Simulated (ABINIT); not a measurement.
# Ag2S (Fm-3m) in ABINIT: settings compared

Aim: see how the results for Ag2S move with the level of theory and the settings. Levels: SOGGA, LDA, revPBE+D3. Tasks: band structure, equation of state.

All numbers are computed with ABINIT 10.8.3 (patched build); they aren't measurements. Logs are shortened: lines on timing, memory, paths and dates and some standing lists are left out, and cuts for length are marked. The log counts tension as positive stress, the text compression.

## Step 1: Starting point

It takes space group Fm-3m (No. 225, cubic). The conventional cell has a = 6.248 Å, b = 6.248 Å, c = 6.248 Å, α = 90.00°, β = 90.00°, γ = 90.00°. Around Ag (site symmetry -43m) lie 4 S at 2.71 Å. Around S (site symmetry m-3m) lie 8 Ag at 2.71 Å.

The cell is a database's computed one.

## Step 2: Band structure, SOGGA

The input, run.abi:

```
# Datasets: ground state, then fixed potential
ndtset 2

# Pseudopotentials
pp_dirpath "./"
pseudos "Ag.GGA_PBE-JTH.xml, S.GGA_PBE-JTH.xml"

# Structure
acell 4.4179861983 4.4179861983 4.4179861983 Angstrom
rprim
     0.0000000000     0.7071067812     0.7071067812
     0.7071067812     0.0000000000     0.7071067812
     0.7071067812     0.7071067812     0.0000000000
ntypat 2
znucl 47 16
natom 3
typat 1 1 2
xred
     0.2500000000     0.2500000000     0.2500000000
     0.7500000000     0.7500000000     0.7500000000
     0.0000000000     0.0000000000     0.0000000000

# Plane-wave basis
ecut 20.0
pawecutdg 40.0

# Exchange and correlation
ixc -150130

# Bands and occupations
occopt 3
tsmear 0.05 eV

# SCF cycle
nstep 100

# Output
iomode 3
prtwf 0
prteig 0
prtebands 0
enunit 1
prtden1 1

# Dataset 1
kptopt1 1
ngkpt1 7 7 7
nshiftk1 1
shiftk1 0.0 0.0 0.0
nband1 18
tolvrs1 1.0e-9

# Dataset 2: bands along G-X-W-K-G-L-U-W-L-K
iscf2 -2
getden2 1
nband2 24
nbdbuf2 4
tolwfr2 1.0e-11
kptopt2 -9
ndivsm2 6
prteig2 1
prtvol2 -3
kptbounds2
     0.0000000000     0.0000000000     0.0000000000
     0.5000000000     0.0000000000     0.5000000000
     0.5000000000     0.2500000000     0.7500000000
     0.3750000000     0.3750000000     0.7500000000
     0.0000000000     0.0000000000     0.0000000000
     0.5000000000     0.5000000000     0.5000000000
     0.6250000000     0.2500000000     0.6250000000
     0.5000000000     0.2500000000     0.7500000000
     0.5000000000     0.5000000000     0.5000000000
     0.3750000000     0.3750000000     0.7500000000
```

Potentials or basis: JTH PAW PBE v2.0.

On the command line:

```console
$ abinit run.abi > log 2>&1
```

run.abo:

```text
.Version 10.8.3 of ABINIT
 DATASET    1 : space group Fm -3 m (#225); Bravais cF (face-center cubic)
================================================================================
 Values of the parameters that define the memory need for DATASET  1.
     intxc =       0    ionmov =       0      iscf =      17    lmnmax =      18
     lnmax =       6     mgfft =      36  mpssoang =       3    mqgrid =    3001
     natom =       3  nloc_mem =       2    nspden =       1   nspinor =       1
    nsppol =       1      nsym =      48    n1xccc =       1    ntypat =       2
    occopt =       3   xclevel =       2
       mpw =        1788          nfft =       46656          nkpt =          20
 PAW method is used; the additional fine FFT grid is defined by:
   mgfftf=        48    nfftf =    110592
================================================================================
================================================================================

 DATASET    2 : space group Fm -3 m (#225); Bravais cF (face-center cubic)
================================================================================
 Values of the parameters that define the memory need for DATASET  2.
     intxc =       0    ionmov =       0      iscf =      -2    lmnmax =      18
     lnmax =       6     mgfft =      36  mpssoang =       3    mqgrid =    3001
     natom =       3  nloc_mem =       2    nspden =       1   nspinor =       1
    nsppol =       1      nsym =      48    n1xccc =       1    ntypat =       2
    occopt =       3   xclevel =       2
       mpw =        1807          nfft =       46656          nkpt =         103
 PAW method is used; the additional fine FFT grid is defined by:
   mgfftf=        48    nfftf =    110592
================================================================================
================================================================================

--------------------------------------------------------------------------------
------------- Echo of variables that govern the present computation ------------
--------------------------------------------------------------------------------
 -outvars: echo values of preprocessed input variables --------
            acell      8.3487839428E+00  8.3487839428E+00  8.3487839428E+00 Bohr
              amu      1.07868200E+02  3.20660000E+01
             ecut      2.00000000E+01 Hartree
           enunit           1
           getden1          0
           getden2          1
             iscf1         17
             iscf2         -2
              ixc     -150130
           jdtset        1    2
           kptopt1          1
           kptopt2         -9
         kptrlatt        7    0    0      0    7    0      0    0    7
          kptrlen1     5.84414876E+01
          kptrlen2     3.00000000E+01
            natom           3
            nband1         18
            nband2         24
           nbdbuf1          0
           nbdbuf2          4
           ndtset           2
           ndivsm1          0
           ndivsm2          6
            ngfft          36      36      36
          ngfftdg          48      48      48
             nkpt1         20
             nkpt2        103
            nstep         100
             nsym          48
           ntypat           2
           occopt           3
        pawecutdg      4.00000000E+01 Hartree
         pawxcdev           0
        prtebands           0
           prteig1          0
           prteig2          1
           prtvol1          0
           prtvol2         -3
            prtwf           0
            rprim      0.0000000000E+00  7.0710678120E-01  7.0710678120E-01
                       7.0710678120E-01  0.0000000000E+00  7.0710678120E-01
                       7.0710678120E-01  7.0710678120E-01  0.0000000000E+00
           shiftk1     0.00000000E+00  0.00000000E+00  0.00000000E+00
           shiftk2     5.00000000E-01  5.00000000E-01  5.00000000E-01
          spgroup         225
           tolvrs1     1.00000000E-09
           tolvrs2     0.00000000E+00
           tolwfr1     0.00000000E+00
           tolwfr2     1.00000000E-11
           tsmear      1.83746611E-03 Hartree
[... 240 lines left out ...]

 Coarse grid specifications (used for wave-functions):

 getcut: wavevector=  0.0000  0.0000  0.0000  ngfft=  36  36  36
         ecut(hartree)=     20.000   => boxcut(ratio)=   2.14190

 Fine grid specifications (used for densities):

 getcut: wavevector=  0.0000  0.0000  0.0000  ngfft=  48  48  48
         ecut(hartree)=     40.000   => boxcut(ratio)=   2.01940
--------------------------------------------------------------------------------

================================================================================
 Non-SCF case, kpt    1 (  0.00000  0.00000  0.00000), residuals and eigenvalues=
  3.17E-12  6.29E-12  4.91E-12  6.09E-12  3.52E-12  1.10E-12  7.89E-12  1.65E-12
  9.70E-12  2.59E-12  3.21E-12  1.50E-12  5.52E-12  4.89E-12  3.40E-12  4.57E-12
  5.70E-12  6.64E-12  7.51E-12  5.99E-12  8.97E-12  3.74E-12  3.36E-12  8.63E-12
 -3.6557E-01 -8.4589E-02 -8.4589E-02 -8.4589E-02 -5.0140E-02 -5.0140E-02
  7.9592E-03  7.9592E-03  7.9592E-03  2.8009E-02  2.8009E-02  7.1049E-02
  1.1964E-01  1.1964E-01  1.1964E-01  2.7840E-01  2.7840E-01  2.7840E-01
  4.2354E-01  4.9723E-01  4.9723E-01  5.0024E-01  5.0024E-01  5.0024E-01
 Non-SCF case, kpt    2 (  0.02941  0.00000  0.02941), residuals and eigenvalues=
  4.50E-12  1.81E-12  3.34E-12  4.10E-12  3.35E-12  1.91E-12  5.48E-12  7.22E-12
  5.12E-12  2.36E-12  1.99E-12  6.68E-12  2.92E-12  2.09E-12  5.78E-12  2.83E-12
[... 799 lines left out ...]
  9.86E-13  3.89E-12  7.06E-12  1.04E-12  2.38E-12  8.32E-12  3.97E-12  3.39E-12
  1.45E-12  7.70E-12  2.77E-12  3.01E-12  9.21E-11  3.29E-09  1.35E-07  2.84E-07
 -3.4804E-01 -8.5882E-02 -6.2088E-02 -5.6347E-02 -3.2963E-02 -3.2271E-02
 -1.2626E-02 -6.8268E-03 -6.8140E-03  1.7819E-03  1.7882E-03  3.5683E-03
  4.8839E-02  6.7487E-02  2.1120E-01  2.7954E-01  2.9891E-01  3.6911E-01
  3.7807E-01  4.6194E-01  5.2824E-01  5.5425E-01  5.7898E-01  5.9318E-01
 Non-SCF case, kpt  103 (  0.37500  0.37500  0.75000), residuals and eigenvalues=
  2.82E-12  2.26E-12  2.89E-12  6.57E-12  1.14E-12  1.05E-12  2.90E-12  1.72E-12
  3.02E-12  2.60E-12  4.70E-12  3.76E-12  1.78E-12  1.65E-12  1.59E-12  6.18E-12
  5.86E-12  4.71E-12  3.71E-12  9.17E-12  5.42E-10  7.17E-09  8.92E-07  1.35E-07
 -3.4781E-01 -8.8363E-02 -6.0261E-02 -5.4802E-02 -3.4450E-02 -3.2932E-02
 -1.1135E-02 -8.5980E-03 -6.8800E-03  3.2376E-03  4.0244E-03  4.7655E-03
  4.7626E-02  6.3906E-02  2.1154E-01  2.7358E-01  3.0318E-01  3.6824E-01
  3.8215E-01  4.6689E-01  5.2594E-01  5.4496E-01  5.7914E-01  6.0056E-01

--- !ResultsGS
iteration_state: {dtset: 2, }
comment   : Summary of ground state results
lattice_vectors:
- [  0.0000000,   5.9034817,   5.9034817, ]
- [  5.9034817,   0.0000000,   5.9034817, ]
- [  5.9034817,   5.9034817,   0.0000000, ]
lattice_lengths: [   8.34878,    8.34878,    8.34878, ]
lattice_angles: [ 60.000,  60.000,  60.000, ] # degrees, (23, 13, 12)
lattice_volume:   4.1148563E+02
convergence: {deltae:  0.000E+00, res2:  0.000E+00, residm:  9.983E-12, diffor:  0.000E+00, }
etotal    :  -8.66582842E+01
entropy   :   0.00000000E+00
fermie    :   1.21014104E-01
cartesian_stress_tensor: null
pressure_GPa: null
xred      :
- [  2.5000E-01,   2.5000E-01,   2.5000E-01, Ag]
- [  7.5000E-01,   7.5000E-01,   7.5000E-01, Ag]
- [  0.0000E+00,   0.0000E+00,   0.0000E+00,  S]
cartesian_forces: null
force_length_stats: {min: null, max: null, mean: null, }
...

 Integrated electronic density in atomic spheres:
 ------------------------------------------------
 Atom  Sphere_radius  Integrated_density
    1        2.51516          9.70493978
    2        2.51516          9.70493978
    3        1.90380          3.46862277

================================================================================

 ----iterations are completed or convergence reached----

 Mean square residual over all n,k,spin=   43.217E-13; max=  99.826E-13
 reduced coordinates (array xred) for    3 atoms
       0.250000000000      0.250000000000      0.250000000000
       0.750000000000      0.750000000000      0.750000000000
       0.000000000000      0.000000000000      0.000000000000

 cartesian coordinates (angstrom) at end:
    1      1.56199400003297     1.56199400003297     1.56199400003297
    2      4.68598200009891     4.68598200009891     4.68598200009891
    3      0.00000000000000     0.00000000000000     0.00000000000000
 length scales=  8.348783942828  8.348783942828  8.348783942828 bohr
              =  4.417986198300  4.417986198300  4.417986198300 angstroms
 Eigenvalues (   eV  ) for nkpt= 103  k points:
 kpt#   1, nband= 24, wtk=  1.00000, kpt=  0.0000  0.0000  0.0000 (reduced coord)
  -9.94771   -2.30178   -2.30178   -2.30178   -1.36438   -1.36438    0.21658    0.21658
   0.21658    0.76215    0.76215    1.93335    3.25570    3.25570    3.25570    7.57567
   7.57567    7.57567   11.52500   13.53033   13.53033   13.61213   13.61213   13.61213
 kpt#   2, nband= 24, wtk=  1.00000, kpt=  0.0294  0.0000  0.0294 (reduced coord)
  -9.94364   -2.30980   -2.29496   -2.29496   -1.36245   -1.35644    0.20908    0.20908
   0.21706    0.74503    0.76188    1.92375    3.23952    3.23952    3.28000    7.53962
   7.59448    7.59448   11.60655   13.02835   13.52651   13.64572   13.64572   14.03459
 kpt#   3, nband= 24, wtk=  1.00000, kpt=  0.0588  0.0000  0.0588 (reduced coord)
  -9.93155   -2.33305   -2.27459   -2.27459   -1.35671   -1.33300    0.18705    0.18705
   0.21841    0.69462    0.76109    1.89586    3.19147    3.19147    3.35120    7.44079
   7.65105    7.65105   11.84098   12.46721   13.51554   13.74565   13.74565   14.35875
 kpt#   4, nband= 24, wtk=  1.00000, kpt=  0.0882  0.0000  0.0882 (reduced coord)
  -9.91183   -2.36933   -2.24092   -2.24092   -1.34739   -1.29517    0.15183    0.15183
   0.22031    0.61369    0.75981    1.85191    3.11293    3.11293    3.46475    7.30045
   7.74465    7.74465   11.91634   12.20417   13.49700   13.90948   13.90948   14.56397
 kpt#   5, nband= 24, wtk=  1.00000, kpt=  0.1176  0.0000  0.1176 (reduced coord)
[... 381 lines left out ...]
  -0.11346   -0.02362    0.02223    0.07701    1.50751    2.08737    5.56491    7.72623
   8.00299    9.88990   10.52121   12.57950   14.09999   15.20815   15.39475   15.99065
 kpt# 101, nband= 24, wtk=  1.00000, kpt=  0.4000  0.4000  0.7000 (reduced coord)
  -9.48119   -2.27083   -1.73838   -1.58082   -0.85209   -0.84697   -0.43237   -0.20919
  -0.13612    0.00698    0.05640    0.06139    1.39770    1.95446    5.69016    7.70991
   8.01992   10.11103   10.22217   12.53253   14.30403   15.27993   15.68013   15.88224
 kpt# 102, nband= 24, wtk=  1.00000, kpt=  0.3875  0.3875  0.7250 (reduced coord)
  -9.47072   -2.33697   -1.68949   -1.53328   -0.89696   -0.87813   -0.34356   -0.18577
  -0.18542    0.04849    0.04866    0.09710    1.32897    1.83641    5.74699    7.60663
   8.13373   10.04394   10.28785   12.57012   14.37425   15.08182   15.75493   16.14128
 kpt# 103, nband= 24, wtk=  1.00000, kpt=  0.3750  0.3750  0.7500 (reduced coord)
  -9.46448   -2.40447   -1.63978   -1.49123   -0.93743   -0.89613   -0.30299   -0.23396
  -0.18722    0.08810    0.10951    0.12968    1.29597    1.73897    5.75634    7.44453
   8.24989   10.02025   10.39891   12.70470   14.31165   14.82924   15.75908   16.34219

== END DATASET(S) ==============================================================
================================================================================

 -outvars: echo values of variables after computation  --------
            acell      8.3487839428E+00  8.3487839428E+00  8.3487839428E+00 Bohr
           etotal1    -8.6658284195E+01
            fcart1    -3.2307889652E-29 -5.7013922915E-30  3.2307889652E-29
                       1.9004640972E-29  1.4012984643E-45 -1.9004640972E-29
                       1.3303248680E-29  5.7013922915E-30 -1.3303248680E-29
            rprim      0.0000000000E+00  7.0710678120E-01  7.0710678120E-01
                       7.0710678120E-01  0.0000000000E+00  7.0710678120E-01
                       7.0710678120E-01  7.0710678120E-01  0.0000000000E+00
           strten1     2.1403850166E-04  2.1403850166E-04  2.1403850166E-04
                       0.0000000000E+00  0.0000000000E+00  0.0000000000E+00
           xangst      1.5619940000E+00  1.5619940000E+00  1.5619940000E+00
                       4.6859820001E+00  4.6859820001E+00  4.6859820001E+00
                       0.0000000000E+00  0.0000000000E+00  0.0000000000E+00
             xred      2.5000000000E-01  2.5000000000E-01  2.5000000000E-01
                       7.5000000000E-01  7.5000000000E-01  7.5000000000E-01
                       0.0000000000E+00  0.0000000000E+00  0.0000000000E+00
 Calculation completed.
```

Run time: 1.7 min. Hardware: 1 thread of Arm Neoverse V1, shared host; peak memory 0.18 GiB.

What came out:

* Free energy: -2358.0920 eV
* Pressure: -6.3 GPa
* Band gap on the k mesh: none (metal or under the smearing width)
* Valence electrons inside the program's atomic spheres: Ag 9.70; S 3.47

Levels at the corners of the path, in eV from the Fermi level:
```tsv
point	band 11	band 12	band 13	band 14	band 15	band 16	band 17	band 18
Γ	-2.53	-1.36	-0.04	-0.04	-0.04	4.28	4.28	4.28
X	-2.56	-2.27	-2.27	-2.07	2.14	2.76	5.52	7.93
W	-3.22	-3.20	-2.01	-2.01	4.28	4.32	4.32	4.53
K	-3.18	-3.16	-2.00	-1.55	2.46	4.15	4.96	6.73
Γ	-2.53	-1.36	-0.04	-0.04	-0.04	4.28	4.28	4.28
L	-3.61	-3.22	-0.51	-0.51	0.55	4.81	5.46	5.46
U	-3.18	-3.16	-2.00	-1.55	2.46	4.15	4.96	6.73
W	-3.22	-3.20	-2.01	-2.01	4.28	4.32	4.32	4.53
L	-3.61	-3.22	-0.51	-0.51	0.55	4.81	5.46	5.46
K	-3.18	-3.16	-2.00	-1.55	2.46	4.15	4.96	6.73
```

Caveat: the PAW data sets were made with another functional, which shifts forces and pressure a little.

(Part 1 of 2 ends here.)
